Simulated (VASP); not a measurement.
The system is EuS.

```
Eu S
1.0
     0.00000    2.97850    2.97850
     2.97850    0.00000    2.97850
     2.97850    2.97850    0.00000
Eu S
1 1
Direct
  0.00000 0.00000 0.00000
  0.50000 0.50000 0.50000
```

* Program: VASP 6.6.1
* Task: single point
* Functional: PBE
* Potentials or basis: VASP PAW PBE potentials, release 64 (Eu, S)
* Cutoff: 520 eV
* k mesh: 8 × 8 × 8
* Occupations: fermi-dirac, width 0.05 eV
* Spin: collinear spin, ferromagnetic start
* Starting moments: [7.0, 0.0] μB

On this cell: pressure -2.8 GPa; largest force zero by symmetry; net moment 6.98 μB per cell; site moments Eu +6.59; S -0.07 μB; band gap on the k mesh none (metal or under the smearing width).

The same run follows on a disturbed copy (atoms moved at random, drawn with an rms of 0.05 Å):

```
CELL_PARAMETERS angstrom
0.00000 2.97850 2.97850
2.97850 0.00000 2.97850
2.97850 2.97850 0.00000
ATOMIC_POSITIONS crystal
Eu 0.00631 0.00077 0.00368
S 0.50938 0.48835 0.50507
```

Question: What does the disturbed cell give?

Answer: The energy (extrapolated to zero smearing) moves by +1.5 meV/atom; pressure -2.8 GPa; largest force 0.130 eV/Å; net moment 6.98 μB per cell; site moments Eu +6.59; S -0.07 μB; band gap on the k mesh none (metal or under the smearing width).

Forces on the atoms (eV/Å):
```
Eu  -0.095  0.038 -0.080
S    0.095 -0.038  0.080
```

Caveats: spin-orbit coupling is left out, which moves the levels of the heavy elements; a cell with one magnetic atom can't hold antiferromagnetic order, which such compounds often take; without U or exact exchange the f levels are misplaced, which can close gaps and shift moments and volumes.

Timing: of two timed runs behind this (PBE single point; inputs of 2 atoms), the shorter took 53 s of wall time and the longer 6.3 min, on one MPI rank of Intel Xeon Platinum 8559C (Emerald Rapids). Launch command: `mpirun -np 1 vasp_std > vasp.out`. The hosts were shared, so the times are rough.
